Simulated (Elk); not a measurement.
# AgRh (P-6m2) in Elk: a series of runs

The runs below take AgRh through equation of state, with LDA.

Everything below comes from runs of Elk 11.2.3 (patched build). Logs are shortened: lines on timing, memory, paths and dates and some standing lists are left out, and cuts for length are marked.

### Step 1. The structure

The structure is hexagonal, space group P-6m2 (No. 187). Conventional cell: a = 2.778 Å, b = 2.778 Å, c = 4.809 Å, α = 90.00°, β = 90.00°, γ = 120.00°. Ag (site symmetry -6m2) has 6 Ag at 2.78 Å and 6 Rh at 2.89 Å as nearest neighbours. Rh (site symmetry -6m2) has 6 Rh at 2.78 Å and 6 Ag at 2.89 Å as nearest neighbours.

The cell comes from a database or a generator and needn't be the stable form of this composition.

### Step 2. Equation of state, LDA, 15.10 Å³/atom (volume scaled by 0.94)

File elk.in:

```
tasks
  0

xctype
  3

rgkmax
  10.0

gmaxvr
  20.0

lmaxapw
  10

lmaxo
  10

nrmtscf
  1.5

nxlo
  2

lorbcnd
  .true.

nempty
  8

epspot
  1e-06

epsengy
  1e-05

maxscl
  120

stype
  3

swidth
  0.001837466

tforce
  .true.

sppath
  './'

avec
  5.14173089891 0.00000000000 0.00000000000
  -2.57086544936 4.45286957781 0.00000000000
  0.00000000000 0.00000000000 8.90144100019

atoms
  2
  'Ag.in'
  1
  0.0000000000 0.0000000000 0.5000000000   0.000 0.000 0.000
  'Rh.in'
  1
  0.6666666667 0.3333333333 0.0000000000   0.000 0.000 0.000

ngridk
  11 11 6
```

File Ag.in:

```
 'Ag'                                       : spsymb
 'silver'                                   : spname
  -47.0000                                  : spzn
   196631.6998                              : spmass
  0.291730E-06    2.4600    45.2731    600    : rminsp, rmt, rmaxsp, nrmt
  15                                        : nstsp
   1   0   1   2.00000  T                   : nsp, lsp, ksp, occsp, spcore
   2   0   1   2.00000  T
   2   1   1   2.00000  T
   2   1   2   4.00000  T
   3   0   1   2.00000  T
   3   1   1   2.00000  T
   3   1   2   4.00000  T
   3   2   2   4.00000  T
   3   2   3   6.00000  T
   4   0   1   2.00000  F
   4   1   1   2.00000  F
   4   1   2   4.00000  F
   4   2   2   4.00000  F
   4   2   3   6.00000  F
   5   0   1   1.00000  F
   1                                        : apword
    0.1500   0  F                           : apwe0, apwdm, apwve
   0                                        : nlx
   6                                        : nlorb
   0   2                                    : lorbl, lorbord
    0.1500   0  F                           : lorbe0, lorbdm, lorbve
    0.1500   1  F
   1   2                                    : lorbl, lorbord
    0.1500   0  F                           : lorbe0, lorbdm, lorbve
    0.1500   1  F
   2   2                                    : lorbl, lorbord
    0.1500   0  F                           : lorbe0, lorbdm, lorbve
    0.1500   1  F
   0   2                                    : lorbl, lorbord
    0.1500   0  F                           : lorbe0, lorbdm, lorbve
   -3.4920   0  T
   1   2                                    : lorbl, lorbord
    0.1500   0  F                           : lorbe0, lorbdm, lorbve
   -2.0961   0  T
   2   2                                    : lorbl, lorbord
    0.1500   0  F                           : lorbe0, lorbdm, lorbve
   -0.2735   0  T
```

File Rh.in:

```
 'Rh'                                       : spsymb
 'rhodium'                                  : spname
  -45.0000                                  : spzn
   187585.2511                              : spmass
  0.298142E-06    2.4600    45.1320    600    : rminsp, rmt, rmaxsp, nrmt
  15                                        : nstsp
   1   0   1   2.00000  T                   : nsp, lsp, ksp, occsp, spcore
   2   0   1   2.00000  T
   2   1   1   2.00000  T
   2   1   2   4.00000  T
   3   0   1   2.00000  T
   3   1   1   2.00000  T
   3   1   2   4.00000  T
   3   2   2   4.00000  T
   3   2   3   6.00000  T
   4   0   1   2.00000  F
   4   1   1   2.00000  F
   4   1   2   4.00000  F
   4   2   2   4.00000  F
   4   2   3   4.00000  F
   5   0   1   1.00000  F
   1                                        : apword
    0.1500   0  F                           : apwe0, apwdm, apwve
   0                                        : nlx
   6                                        : nlorb
   0   2                                    : lorbl, lorbord
    0.1500   0  F                           : lorbe0, lorbdm, lorbve
    0.1500   1  F
   1   2                                    : lorbl, lorbord
    0.1500   0  F                           : lorbe0, lorbdm, lorbve
    0.1500   1  F
   2   2                                    : lorbl, lorbord
    0.1500   0  F                           : lorbe0, lorbdm, lorbve
    0.1500   1  F
   0   2                                    : lorbl, lorbord
    0.1500   0  F                           : lorbe0, lorbdm, lorbve
   -3.0301   0  T
   1   2                                    : lorbl, lorbord
    0.1500   0  F                           : lorbe0, lorbdm, lorbve
   -1.8089   0  T
   2   2                                    : lorbl, lorbord
    0.1500   0  F                           : lorbe0, lorbdm, lorbve
   -0.2190   0  T
```

Potentials or basis: APW+lo converged.

Started as:

```sh
$ OMP_NUM_THREADS=2 elk
```

INFO.OUT:

```text
┌─────────────────────────┐
│ Elk code version 11.2.3 │
└─────────────────────────┘

All units are atomic (Hartree, Bohr, etc.)

┌─────────────────────────────────────────────────┐
│ Ground-state run starting from atomic densities │
└─────────────────────────────────────────────────┘

Lattice vectors :
   5.141730899       0.000000000       0.000000000
  -2.570865449       4.452869578       0.000000000
   0.000000000       0.000000000       8.901441000

Reciprocal lattice vectors :
   1.221998084      0.7055209228      -0.000000000
   0.000000000       1.411041846       0.000000000
   0.000000000      -0.000000000      0.7058615911

Unit cell volume      :    203.8025605
Brillouin zone volume :    1.217110388

Muffin-tin inner radius fraction :   0.1000000000E-01

Nuclei treated as point charges

Species : 1 (Ag)
 parameters loaded from : Ag.in
 name : silver
 nuclear charge    :   -47.00000000
 electronic charge :    47.00000000
 atomic mass :    196631.6998
 muffin-tin radius :    2.460000000
 number of radial points in muffin-tin :    897
 inner part over the whole radius :   0.9876961862E-02
 number on inner part of muffin-tin    :    644
 approximate nuclear radius :   0.8648227117E-04
 number of mesh points to nuclear radius :    335
 atomic positions (lattice), magnetic fields (Cartesian) :
  1 :   0.00000000  0.00000000  0.00000000    0.00000000  0.00000000  0.00000000

Species : 2 (Rh)
 parameters loaded from : Rh.in
 name : rhodium
 nuclear charge    :   -45.00000000
 electronic charge :    45.00000000
 atomic mass :    187585.2511
 muffin-tin radius :    2.460000000
 number of radial points in muffin-tin :    897
 inner part over the whole radius :   0.9937782709E-02
 number on inner part of muffin-tin    :    644
 approximate nuclear radius :   0.8524867730E-04
 number of mesh points to nuclear radius :    334
 atomic positions (lattice), magnetic fields (Cartesian) :
  1 :   0.66666667  0.33333333  0.50000000    0.00000000  0.00000000  0.00000000

Total number of atoms per unit cell :    2
Total muffin-tin volume :    124.7165034
 ratio of muffin-tin to unit cell volume :   0.6119476766

Spin treatment :
 spin-unpolarised

Number of Bravais lattice symmetries :   24
Number of crystal symmetries         :   12
Crystal has no inversion symmetry
Complex Hermitian eigensolver will be used

k-point grid :     11    11     6
k-point offset :    0.000000000       0.000000000       0.000000000
k-point set is reduced with full crystal symmetry group
Total number of k-points :      104

Muffin-tin radius times maximum |G+k| :    10.00000000
 using average radius
Maximum |G+k| for APW functions       :    4.065040650
Maximum (1/2)|G+k|²                   :    8.262277745
Maximum |G| for potential and density :    20.00000000
Constant for pseudocharge density :   12
 order of it for each species :   19  19
 order of it for pair densities of each species (exact exchange by exxq0 0: 23) :   19  19
Radial integration step length :    1

G-vector grid sizes :     35    35    60
Number of G-vectors :    27513

Maximum angular momentum used for
 APW functions            :   10
 outer part of muffin-tin :   10
 inner part of muffin-tin :    2

Total nuclear charge    :   -92.00000000
Total core charge       :    56.00000000
Total valence charge    :    36.00000000
Total excess charge     :    0.000000000
Total electronic charge :    92.00000000

Effective Wigner radius, rₛ :   0.8086819193

Number of empty states         :     16
Total number of valence states :     35
Total number of core states    :     56

Conduction state local-orbitals added automatically
Third-order local-orbitals added for an l without core states : F
Total number of local-orbitals :    310

Exchange-correlation functional :      3     0     0
 Perdew-Wang/Ceperley-Alder, Phys. Rev. B 45, 13244 (1992)
 gradient requirement :    0
 local density approximation (LDA)

Smearing type :    3
[... 16 lines left out ...]

Energies :
 Fermi                       :     0.17247214225502
 sum of occupied eigenvalues :     -6039.5982587605
 electron kinetic            :      10528.507915560
 core electron kinetic       :      10187.404815720
 Coulomb                     :     -20343.909830220
 Coulomb potential           :     -16200.588168170
 nuclear-nuclear             :     -1307.9840501794
 electron-nuclear            :     -21909.051912353
 Madelung                    :     -12243.615746135
 xc potential                :     -367.51800615020
 exchange                    :     -269.59889230528
 correlation                 :     -8.7076534254327
 electron entropic           :    -0.10373929212929E-02
 total energy                :     -10093.709497784

Density of states at Fermi energy :    95.37382169
 (states/Hartree/unit cell)

Estimated indirect band gap :   0.9793580050E-04
 from k-point 88 to k-point 90
Estimated direct band gap   :   0.5780866911E-02
 at k-point 68

Charges :
[... 10 lines left out ...]
 total charge                :    92.00000000
 error                       :   0.6222182549E-05

┌─────────────────┐
│ Loop number : 2 │
└─────────────────┘

Energies :
 Fermi                       :     0.17392787188687
 sum of occupied eigenvalues :     -6039.6055196067
 electron kinetic            :      10528.502701484
 core electron kinetic       :      10187.417151148
 Coulomb                     :     -20344.170353492
 Coulomb potential           :     -16200.439646728
 nuclear-nuclear             :     -1307.9840501794
 electron-nuclear            :     -21909.729193589
 Madelung                    :     -12243.950530128
 xc potential                :     -367.66857436240
 exchange                    :     -269.61482185530
 correlation                 :     -8.7080770328538
 electron entropic           :    -0.10240793069265E-02
 total energy                :     -10093.991574975

Density of states at Fermi energy :    94.23562767
 (states/Hartree/unit cell)

Estimated indirect band gap :   0.2900273433E-03
 from k-point 53 to k-point 81
Estimated direct band gap   :   0.6430716946E-02
 at k-point 68

Charges :
 core                        :    56.00000000
 valence                     :    36.00000000
 interstitial                :    2.837821633
 muffin-tins (core leakage)
  species : 1 (Ag)
   atom 1                    :    45.49483528     ( -0.1133670118E-05)
  species : 2 (Rh)
   atom 1                    :    43.66734308     ( -0.1089232306E-05)
 total in muffin-tins        :    89.16217837
 total calculated charge     :    92.00000620
 total charge                :    92.00000000
 error                       :   0.6204284205E-05

RMS change in Kohn-Sham potential (target) :   0.1176375824     (  0.1000000000E-05)
Absolute change in total energy (target)   :   0.2820771910     (  0.1000000000E-04)

[... 15 loops left out; their totals and residuals stand in TOTENERGY.OUT and RMSDVS.OUT ...]

┌──────────────────┐
│ Loop number : 18 │
└──────────────────┘

Energies :
 Fermi                       :     0.35685818164587
 sum of occupied eigenvalues :     -6026.5202164438
 electron kinetic            :      10538.066201084
 core electron kinetic       :      10188.181125411
 Coulomb                     :     -20352.303293420
 Coulomb potential           :     -16194.818489114
 nuclear-nuclear             :     -1307.9840501794
 electron-nuclear            :     -21932.114645625
 Madelung                    :     -12254.894048864
 xc potential                :     -369.76792841443
 exchange                    :     -270.16959491970
 correlation                 :     -8.7238207637528
 electron entropic           :    -0.87806752352081E-03
 total energy                :     -10093.131386087

Density of states at Fermi energy :    77.74255699
 (states/Hartree/unit cell)

Estimated indirect band gap :   0.1494910263E-02
 from k-point 1 to k-point 9
Estimated direct band gap   :   0.5802739733E-02
 at k-point 90

Charges :
 core                        :    56.00000000
 valence                     :    36.00000000
 interstitial                :    2.583819770
 muffin-tins (core leakage)
  species : 1 (Ag)
   atom 1                    :    45.78626242     ( -0.1133913575E-05)
  species : 2 (Rh)
   atom 1                    :    43.62991781     ( -0.1091385595E-05)
 total in muffin-tins        :    89.41618023
 total calculated charge     :    92.00000545
 total charge                :    92.00000000
 error                       :   0.5452181171E-05

RMS change in Kohn-Sham potential (target) :   0.1042819142E-07 (  0.1000000000E-05)
Absolute change in total energy (target)   :   0.4438696124E-05 (  0.1000000000E-04)

Convergence targets achieved

┌──────────────────┐
│ Loop number : 19 │
└──────────────────┘

Energies :
 Fermi                       :     0.35685817489728
 sum of occupied eigenvalues :     -6026.5202175294
 electron kinetic            :      10538.066199859
 core electron kinetic       :      10188.181124318
 Coulomb                     :     -20352.303293248
 Coulomb potential           :     -16194.818488978
 nuclear-nuclear             :     -1307.9840501794
 electron-nuclear            :     -21932.114645495
 Madelung                    :     -12254.894048759
 xc potential                :     -369.76792841017
 exchange                    :     -270.16959491944
 correlation                 :     -8.7238207638753
 electron entropic           :    -0.87806754346048E-03
 total energy                :     -10093.131387140

Density of states at Fermi energy :    77.74255894
 (states/Hartree/unit cell)

Estimated indirect band gap :   0.1494908584E-02
 from k-point 1 to k-point 4
Estimated direct band gap   :   0.5802739706E-02
 at k-point 90

Charges :
 core                        :    56.00000000
 valence                     :    36.00000000
 interstitial                :    2.583819757
 muffin-tins (core leakage)
  species : 1 (Ag)
   atom 1                    :    45.78626242     ( -0.1133914481E-05)
  species : 2 (Rh)
   atom 1                    :    43.62991783     ( -0.1091386007E-05)
 total in muffin-tins        :    89.41618024
 total calculated charge     :    92.00000545
 total charge                :    92.00000000
 error                       :   0.5452181668E-05

┌──────────────────────────────┐
│ Self-consistent loop stopped │
└──────────────────────────────┘

Wrote STATE.OUT

Forces :
 species :    1 (Ag)
  atom :    1
   Hellmann-Feynman          :     0.00000000    0.00000000    0.00000000
   IBS                       :     0.00000000    0.00000000    0.00000000
   total force               :     0.00000000    0.00000000    0.00000000
   total magnitude           :     0.00000000
 species :    2 (Rh)
  atom :    1
   Hellmann-Feynman          :     0.00000000    0.00000000    0.00000000
   IBS                       :    -0.00000000   -0.00000000    0.00000000
   total force               :    -0.00000000   -0.00000000    0.00000000
   total magnitude           :     0.00000000
```

Wall time 3.5 min (2 threads of Arm Neoverse V2, shared host); peak memory 0.22 GiB.

Results:

| Quantity | Value |
| --- | --- |
| Free energy | -274648.0966 eV |
| Band gap on the k mesh | none (metal or under the smearing width) |
| Density of states at the Fermi level | 2.86 states/eV per cell |

### Step 3. Equation of state, LDA, 15.42 Å³/atom (volume scaled by 0.96)

Changes to elk.in since step 2:

```diff
@@ -52,5 +52,5 @@
 avec
-  5.14173089891 0.00000000000 0.00000000000
-  -2.57086544936 4.45286957781 0.00000000000
-  0.00000000000 0.00000000000 8.90144100019
+  5.17794146431 0.00000000000 0.00000000000
+  -2.58897073225 4.48422884756 0.00000000000
+  0.00000000000 0.00000000000 8.96412926986
```

Ag.in is that of step 2.

Rh.in is that of step 2.

Potentials or basis: APW+lo converged.

Started as:

```sh
$ OMP_NUM_THREADS=2 elk
```

It took 3.7 min on 2 threads of Arm Neoverse V2, shared host; peak memory 0.22 GiB.

Results (log left out):

- Free energy: -274648.0635 eV
- Band gap on the k mesh: none (metal or under the smearing width)
- Density of states at the Fermi level: 2.93 states/eV per cell

### Step 4. Equation of state, LDA, 15.74 Å³/atom (volume scaled by 0.98)

Changes to elk.in since step 3:

```diff
@@ -52,5 +52,5 @@
 avec
-  5.17794146431 0.00000000000 0.00000000000
-  -2.58897073225 4.48422884756 0.00000000000
-  0.00000000000 0.00000000000 8.96412926986
+  5.21365253408 0.00000000000 0.00000000000
+  -2.60682626704 4.51515554104 0.00000000000
+  0.00000000000 0.00000000000 9.02595280464
```

Ag.in is that of step 3.

Rh.in is that of step 3.

Started as:

```sh
$ OMP_NUM_THREADS=2 elk
```

Wall time 3.7 min (2 threads of Arm Neoverse V2, shared host); peak memory 0.22 GiB.

It converged, with:

```yaml
Free_energy: -274648.0172 eV
Band_gap_on_the_k_mesh: none (metal or under the smearing width)
Density_of_states_at_the_Fermi_level: 3.00 states/eV per cell
```

### Step 5. Equation of state, LDA, 16.06 Å³/atom

Changes to elk.in since step 4:

```diff
@@ -52,5 +52,5 @@
 avec
-  5.21365253408 0.00000000000 0.00000000000
-  -2.60682626704 4.51515554104 0.00000000000
-  0.00000000000 0.00000000000 9.02595280464
+  5.24888098461 0.00000000000 0.00000000000
+  -2.62444049231 4.54566427416 0.00000000000
+  0.00000000000 0.00000000000 9.08694082233
```

Ag.in is that of step 4.

Rh.in is that of step 4.

Started as:

```sh
$ OMP_NUM_THREADS=2 elk
```

Wall time 3.8 min (2 threads of Arm Neoverse V2, shared host); peak memory 0.22 GiB.

The run converged. Its results:

```yaml
Free_energy: -274647.9597 eV
Band_gap_on_the_k_mesh: none (metal or under the smearing width)
Density_of_states_at_the_Fermi_level: 3.07 states/eV per cell
```

### Step 6. Equation of state, LDA, 16.39 Å³/atom (volume scaled by 1.02)

Changes to elk.in since step 5:

```diff
@@ -52,5 +52,5 @@
 avec
-  5.24888098461 0.00000000000 0.00000000000
-  -2.62444049231 4.54566427416 0.00000000000
-  0.00000000000 0.00000000000 9.08694082233
+  5.28364279884 0.00000000000 0.00000000000
+  -2.64182139952 4.57576888840 0.00000000000
+  0.00000000000 0.00000000000 9.14712099212
```

Ag.in is that of step 5.

Rh.in is that of step 5.

Potentials or basis: APW+lo converged.

Started as:

```sh
$ OMP_NUM_THREADS=2 elk
```

Wall time 4 min (2 threads of Arm Neoverse V2, shared host); peak memory 0.22 GiB.

It converged, with:

```yaml
Free_energy: -274647.8923 eV
Band_gap_on_the_k_mesh: none (metal or under the smearing width)
Density_of_states_at_the_Fermi_level: 3.15 states/eV per cell
```

### Step 7. Equation of state, LDA, 16.71 Å³/atom (volume scaled by 1.04)

Changes to elk.in since step 6:

```diff
@@ -52,5 +52,5 @@
 avec
-  5.28364279884 0.00000000000 0.00000000000
-  -2.64182139952 4.57576888840 0.00000000000
-  0.00000000000 0.00000000000 9.14712099212
+  5.31795312916 0.00000000000 0.00000000000
+  -2.65897656458 4.60548250602 0.00000000000
+  0.00000000000 0.00000000000 9.20651954604
```

Ag.in is that of step 6.

Rh.in is that of step 6.

Started as:

```sh
$ OMP_NUM_THREADS=2 elk
```

It took 4.1 min on 2 threads of Arm Neoverse V2, shared host; peak memory 0.23 GiB.

Results (log left out):

- Free energy: -274647.8164 eV
- Band gap on the k mesh: none (metal or under the smearing width)
- Density of states at the Fermi level: 3.24 states/eV per cell

### Step 8. Equation of state, LDA, 17.03 Å³/atom (volume scaled by 1.06)

Changes to elk.in since step 7:

```diff
@@ -52,5 +52,5 @@
 avec
-  5.31795312916 0.00000000000 0.00000000000
-  -2.65897656458 4.60548250602 0.00000000000
-  0.00000000000 0.00000000000 9.20651954604
+  5.35182635523 0.00000000000 0.00000000000
+  -2.67591317771 4.63481758032 0.00000000000
+  0.00000000000 0.00000000000 9.26516137899
```

Ag.in is that of step 7.

Rh.in is that of step 7.

Started as:

```sh
$ OMP_NUM_THREADS=2 elk
```

Run time: 4.2 min. Hardware: 2 threads of Arm Neoverse V2, shared host; peak memory 0.23 GiB.

It converged, with:

```
Free energy                          : -274647.7332 eV
Band gap on the k mesh               : none (metal or under the smearing width)
Density of states at the Fermi level : 3.33 states/eV per cell
```

### Step 9. Equation of state, LDA

Potentials or basis: APW+lo converged.

No new run: the results of the series are fitted here.

What came out:

```
Equilibrium volume                        : 14.60 Å³/atom (rough: see the caveat)
Bulk modulus at fixed shape and positions : 212 GPa (rough)
```

Energy against volume, from the lowest point:
```
volume (Å³/atom)  energy (meV/atom)
          15.100               0.00
          15.421              16.56
          15.743              39.71
          16.064              68.46
          16.385             102.16
          16.707             140.12
          17.028             181.68
```

Caveat: the minimum lies near or beyond the end of the volumes run; the cell was scaled at fixed shape and fractional positions, which overstates the stiffness of a crystal with free parameters, most of all of layers and chains.
